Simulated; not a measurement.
The system is VRu.

```xyz
2
Lattice="2.9900 0.0000 0.0000 0.0000 2.9900 0.0000 0.0000 0.0000 2.9900" Properties=species:S:1:pos:R:3 pbc="T T T"
Ru    0.0000    0.0000    0.0000
V     1.4950    1.4950    1.4950
```

Base run:

```yaml
Program: an electronic-structure code
Functional: PBEsol
Potentials_or_basis: built-in PAW
Cutoff: 420 eV
Density_cutoff: 1680 eV
k_mesh: 7 × 7 × 7
Occupations: fermi-dirac, width 0.05 eV
Spin: collinear spin, ferromagnetic start
Starting_moments: "[1.0, 2.0] μB"
```

Its results: band gap on the k mesh none (metal or under the smearing width); pressure -5.2 GPa; net moment 0.00 μB per cell.

**Question.** The run is repeated on the same cell with these changes: k mesh from 7 × 7 × 7 to 9 × 9 × 9. What comes out?

**Answer.** Band gap on the k mesh none (metal or under the smearing width); pressure -4.7 GPa; net moment 0.41 μB per cell; site moments Ru -0.01; V +0.37 μB.

Caveats: the PAW data sets come from PBE, with cores solved anew for the run's functional, which leaves a small shift of forces and pressure.

Not every run made on this cell is shown here.

Cost: of two timed runs behind this (PBEsol band structure; inputs of 2 atoms), the shorter took 3.5 s of wall time and the longer 3.8 s, on 2 threads of Arm Neoverse V2 or Intel Xeon 6975P-C (Granite Rapids). The hosts were shared with other jobs. The program was a development build.
